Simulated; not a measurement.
Crystal: SiRu.

```
CELL_PARAMETERS angstrom
4.70860 0.00000 0.00000
0.00000 4.70860 0.00000
0.00000 0.00000 4.70860
ATOMIC_POSITIONS crystal
Ru 0.12941 0.12941 0.12941
Ru 0.37059 0.87059 0.62941
Ru 0.62941 0.37059 0.87059
Ru 0.87059 0.62941 0.37059
Si 0.83758 0.83758 0.83758
Si 0.66242 0.16242 0.33758
Si 0.33758 0.66242 0.16242
Si 0.16242 0.33758 0.66242
```

The cell comes from a database or a generator and needn't be the stable form of this composition.

* Program: an electronic-structure code
* Task: single point
* Functional: PBEsol
* Potentials or basis: built-in PAW
* Cutoff: 420 eV (not typed: the program's choice for these potentials)
* k mesh: 6 × 6 × 6
* Occupations: fermi-dirac, width 0.05 eV
* Spin: no spin polarisation

On this cell: pressure -2.4 GPa; largest force 0.046 eV/Å; band gap on the k mesh 0.27 eV, indirect (least direct gap 0.33 eV).

The same run follows on a disturbed copy (atoms moved at random, drawn with an rms of 0.05 Å):

```
Ru Si
1.0
     4.70860    0.00000    0.00000
     0.00000    4.70860    0.00000
     0.00000    0.00000    4.70860
Ru Si
4 4
Direct
  0.13525 0.13336 0.11781
  0.37926 0.86605 0.63328
  0.63258 0.36353 0.87181
  0.86879 0.64064 0.35924
  0.83739 0.83110 0.83680
  0.65119 0.16005 0.34646
  0.35151 0.66605 0.16710
  0.16590 0.34765 0.66683
```

**Question.** What does the disturbed cell give?

**Answer.** The energy moves by +22.8 meV/atom; pressure -2.7 GPa; largest force 1.346 eV/Å; band gap on the k mesh 0.15 eV, indirect (least direct gap 0.25 eV).

Forces in eV/Å, atoms in the order of the input:
```
Ru  -0.430 -0.085  1.017
Ru  -1.037  0.269  0.032
Ru   0.092  0.168 -0.202
Ru   0.508 -0.895  0.539
Si   0.471  0.208  0.151
Si   1.023  0.533 -0.693
Si  -0.405 -0.004 -0.236
Si  -0.221 -0.193 -0.608
```

Stress tensor (GPa, compression positive):
```
-1.99  1.04 -0.32
 1.04 -3.60  0.05
-0.32  0.05 -2.58
```

Caveats: the PAW data sets come from PBE, with cores solved anew for the run's functional, which leaves a small shift of forces and pressure.

A k mesh can miss the band edges.

Cost: of two timed runs behind this (PBEsol single point; inputs of 8 atoms), the shorter took 2.1 s of wall time and the longer 6.9 s, on 4 threads of Intel Xeon 6975P-C (Granite Rapids). Launch command: `dft run input.yaml --threads 4 --pin off --max-ram 11264MiB --backend cpu --events-out ev --progress --plain --runs-dir out`. The hosts were shared with other jobs. The program was a development build.
